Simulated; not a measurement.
Crystal: FeSb.

```xyz
4
Lattice="4.0600 0.0000 0.0000 -2.0300 3.5161 0.0000 0.0000 0.0000 5.1300" Properties=species:S:1:pos:R:3 pbc="T T T"
Sb    2.0300    1.1720    3.8475
Sb    0.0000    2.3440    1.2825
Fe    0.0000    0.0000    2.5650
Fe    0.0000    0.0000    0.0000
```

| Quantity | Value |
| --- | --- |
| Program | unnamed code |
| Task | relaxation of cell and atoms |
| Functional | PBEsol |
| Dispersion | D3(BJ) |
| Potentials or basis | built-in PAW |
| Cutoff | 420 eV (not typed: the program's choice for these potentials) |
| k mesh | 8 × 8 × 5 |
| Occupations | fermi-dirac, width 0.05 eV |
| Spin | collinear spin, ferromagnetic start |
| Starting moments | [0.0, 0.0, 3.0, 3.0] μB |

At the start: volume 18.31 Å³/atom.

How do energy, volume and symmetry change on relaxing?

It ends after 5 steps and the volume is 16.16 Å³/atom (-11.7 %); space group P6_3/mmc (No. 194, to 0.05 Å); moment 2.15 μB per cell.

The path:
```csv
step,energy change (eV),largest force (eV/Å),volume (Å³)
1,0.0000,0.0000,73.23
2,-0.4079,0.0000,63.12
3,-0.4234,0.0000,65.20
4,-0.4261,0.0000,64.63
5,-0.4222,0.0000,64.63
```

Final structure:
```cif
data_structure
_symmetry_space_group_name_H-M 'P 1'
_symmetry_Int_Tables_number 1
_cell_length_a 3.9043
_cell_length_b 3.9043
_cell_length_c 4.8959
_cell_angle_alpha 90.000
_cell_angle_beta 90.000
_cell_angle_gamma 120.000
_cell_volume 64.63
loop_
_atom_site_label
_atom_site_type_symbol
_atom_site_fract_x
_atom_site_fract_y
_atom_site_fract_z
_atom_site_occupancy
Sb1 Sb 0.66667 0.33333 0.75000 1
Sb2 Sb 0.33333 0.66667 0.25000 1
Fe1 Fe 0.00000 0.00000 0.50000 1
Fe2 Fe 0.00000 0.00000 0.00000 1
```

Caveat: the plane-wave basis is chosen anew once the cell has moved, so the energies of steps on either side of that aren't comparable; the volume moved by -12 % from the deposited cell, more than functionals usually miss; only a ferromagnetic start was run, and an antiferromagnetic order may lie lower in energy; pairwise dispersion overbinds metals, which lowers pressure and volume; the PAW data sets come from PBE, with cores solved anew for the run's functional, which leaves a small shift of forces and pressure.

Timing: the PBEsol+D3(BJ) cell relaxation behind this (4 atoms in its input) took 24 s of wall time on 2 threads of Intel Xeon Platinum 8375C (Ice Lake), with a peak memory of 0.55 GiB. The command was `dft run input.yaml --threads 2 --pin off --max-ram 5632MiB --backend cpu --events-out ev --progress --plain --runs-dir out`. The host was shared with other jobs. The program was a development build.
